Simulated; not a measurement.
input.yaml

```yaml
crystal:
  lattice:
    - [3.2204328669, 0.0, 0.0]
    - [0.0, 3.2204328669, 0.0]
    - [0.0, 0.0, 3.2204328669]
  atoms:
    - { symbol: Mg, position: [0.5, 0.5, 0.5] }
    - { symbol: Au, position: [0.0, 0.0, 0.0] }
basis:
  ecutwfc: 420
kpoints:
  mp_grid: { grid: [14, 14, 14] }
hamiltonian:
  xc: pbe
scf:
  occupations: { method: gaussian, width: 0.1 }
output:
  forces: true
  stress: true
  eigenvalues: true
  populations: true
```

Command:
```bash
dft run input.yaml --threads 1 --pin off --max-ram 1331MiB --backend cpu --events-out ev --progress --plain --runs-dir out
```

These are results of an electronic-structure code, DFT PBE, scalar-relativistic, plane waves, PAW, not measurements.

Abridged output:

```
Pseudopotentials: kind: paw
Pseudopotential: Mg, paw, valence charge 10, recommended cutoff 420 eV (normal)
Pseudopotential: Au, paw, valence charge 19, recommended cutoff 420 eV (normal)
Functional definition: PBE
Crystal: 2 atoms, lattice volume = 33.400 Å³
Basis set: ecut = 420 eV, 619 PW (Γ), exchange–correlation on 48×48×48 points (8 copies of the dense FFT grid, shifted against one another)
Bands: 19, of which v1, the nominal top of the filled ones, is band 15 counted from 1 (14 counted from 0)
Symmetry: 48 space group operations
Space group: Pm-3m (ITA 221), of the structure as read, at distance tolerance 3.2e-5 Å
k-points: 120 of 2744
Initial density: superposition of atomic densities (neutral atoms: chi_scale 0, normalization atom), corrected by the library's trained network
Initial wavefunctions: pseudopotential atomic-orbital guess
Functional: x = pbe(κ = 0.804, μ = 0.21951497), c = pbe(β = 0.06672455)
SCF iter   1: F=—  HF=-15074.290869 eV  |F-HF|=—  |Δ(HF+E_count)|=         —  Δρ=1.25e-3  dr2=6.54e-4  ethr=1.77e-3  ⟨swp⟩=4.9  Hψ=9574  notcnv=0
SCF iter   2: F=—  HF=-15074.291922 eV  |F-HF|=—  |Δ(HF+E_count)|=   1.05e-3  Δρ=7.96e-4  dr2=2.90e-4  ethr=2.26e-6  ⟨swp⟩=2.3  Hψ=4285  notcnv=0  defer=1
SCF iter   3: F=—  HF=-15074.291879 eV  |F-HF|=—  |Δ(HF+E_count)|=   4.30e-5  Δρ=1.53e-4  dr2=1.26e-5  ethr=1.00e-6  ⟨swp⟩=2.1  Hψ=2667  notcnv=0  defer=1
SCF iter   4: F=—  HF=-15074.291843 eV  |F-HF|=—  |Δ(HF+E_count)|=   3.58e-5  Δρ=1.11e-4  dr2=4.62e-6  ethr=4.35e-8  ⟨swp⟩=2.0  Hψ=3035  notcnv=0  defer=1
SCF iter   5: F=-15074.291842 eV  HF=-15074.291842 eV  |F-HF|=2.90e-8  |Δ(HF+E_count)|=   9.33e-7  Δρ=1.67e-5  dr2=7.17e-8  ethr=1.59e-8  ⟨swp⟩=2.0  Hψ=2847  notcnv=0  defer=1
SCF iter   6: F=-15074.291842 eV  HF=-15074.291842 eV  |F-HF|=1.91e-9  |Δ(HF+E_count)|=   1.03e-8  Δρ=2.64e-6  dr2=3.08e-9  ethr=2.47e-10  ⟨swp⟩=3.7  Hψ=9041  notcnv=0
SCF 1 converged in 6 iterations: F = -15074.291842 eV  dr2 = 3.08e-9
SCF converged after 6 iterations
Free energy (F): -15074.291842 eV
Harris-Foulkes:  -15074.291842 eV  (|F-HF|=1.91e-9)
Internal energy: -15074.288478 eV  (E = F + TS)
E sigma→0 (E₀):  -15074.290160 eV
Entropy (-TS):   -0.003364 eV (-1.682 meV/atom)
Fermi energy:    15.078996 eV
--- Per-component energies (eV) ---
  E_band       = -589.870379
  E_kinetic    = 683.093105
  E_local      = -3387.011511  (includes V_loc(G=0)·N_el)
  E_nonlocal   = 166.826358
  E_hartree    = 1325.249652
  E_xc         = -259.194273
  E_vxc        = -315.560569  (∫ρ·V_xc dr)
  E_paw        = -9997.722775  (= ΣΔE_a)
  E_vpaw       = -387.718244  (= ΣTr[D̂ρ^β])
  E_aug_tail   = 0.001406  (compensation charges beyond the density's cutoff)
  E_ewald      = -3605.530441
  E_smearing   = -0.003364  (= −TS)
--- Forces (eV/Å), atoms counted from 1 ---
  atom   1  Mg     0.00000000     0.00000000     0.00000000
  atom   2  Au     0.00000000     0.00000000     0.00000000
--- Stress (GPa, compression-positive) ---
        7.769573       0.000000       0.000000
        0.000000       7.769573       0.000000
        0.000000       0.000000       7.769573
  P = ⅓ Tr σ = 7.7696 GPa (77.696 kbar)
--- Band table (eV; the first three rows and the last of 120) ---
  k-point 0: bands = ["-91.1732", "-60.6685", "-42.5862", "-42.5862", "-42.5862", "-27.4159", "-27.4159", "-27.4159", "5.6468", "9.0290", "9.0290", "10.9245", "10.9245", "10.9245", "20.5805", "20.5805", "20.5805", "24.1147", "24.1147"]
  k-point 1: bands = ["-91.1731", "-60.6684", "-42.5877", "-42.5861", "-42.5861", "-27.4167", "-27.4158", "-27.4158", "5.7318", "9.0434", "9.0705", "10.8827", "10.8827", "10.9292", "19.8421", "20.6966", "20.6966", "24.0303", "24.5380"]
  k-point 2: bands = ["-91.1730", "-60.6683", "-42.5919", "-42.5858", "-42.5858", "-27.4191", "-27.4157", "-27.4157", "5.9806", "9.0841", "9.1920", "10.7690", "10.7690", "10.9423", "18.4116", "21.0310", "21.0310", "23.7969", "24.9645"]
  k-point 119: bands = ["-91.1712", "-60.6658", "-42.6111", "-42.6111", "-42.6111", "-27.4298", "-27.4298", "-27.4298", "8.9421", "8.9421", "8.9421", "11.7438", "11.7438", "17.0104", "17.0104", "17.0104", "17.8586", "20.0754", "21.3282"]
--- Löwdin populations: 2 sites ---
  site symbol q [e]
     0     Mg      9.0898
     1     Au     19.3200
  spilling = 0.020352 (of n_electrons = 29.000000)
```

Self-consistency was reached.

Spin–orbit coupling is left out, which can shift energies with elements as heavy as these.

Run time: the PBE single point behind this (2 atoms in its input) needed 3.9 s of wall time on one thread (processor not recorded). The program was a development build.
